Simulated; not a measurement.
# LiBr: the effect of functional

The system is LiBr.

```
Br Li
1.0
     0.00000    2.78685    2.78685
     2.78685    0.00000    2.78685
     2.78685    2.78685    0.00000
Br Li
1 1
Direct
  0.50000 0.50000 0.50000
  0.00000 0.00000 0.00000
```

The cell isn't the ideal one: volume scaled by 1.04.

Alike in all runs:

- Program: an electronic-structure code
- Task: single point
- Potentials or basis: built-in PAW
- k mesh: 8 × 8 × 8
- Occupations: fermi-dirac, width 0.05 eV
- Spin: no spin polarisation

```tsv
functional	cutoff	gap on the mesh (eV)	pressure (GPa)
LDA	420 eV (not typed: the program's choice for these potentials)	4.48	-3.5
PBEsol	420 eV (not typed: the program's choice for these potentials)	?	?
r2SCAN	500 eV (not typed: the program's choice for these potentials)	5.64	-1.3
```

Q: What does the run with functional PBEsol give?

A: gap on the mesh 4.60 eV; pressure -2.1 GPa.

Caveats: the PAW data sets come from PBE, with cores solved anew for the run's functional, which leaves a small shift of forces and pressure.

Runs at the PBE level aren't shown here.

Wall times with 2 atoms in the input: LDA single point, 0.44 s; PBEsol single point, 0.49 s; r2SCAN single point, 1.1 s. They ran on 2 threads of Arm Neoverse V2. This isn't a like-for-like benchmark. The hosts were shared, so the times are rough. The program was a development build.
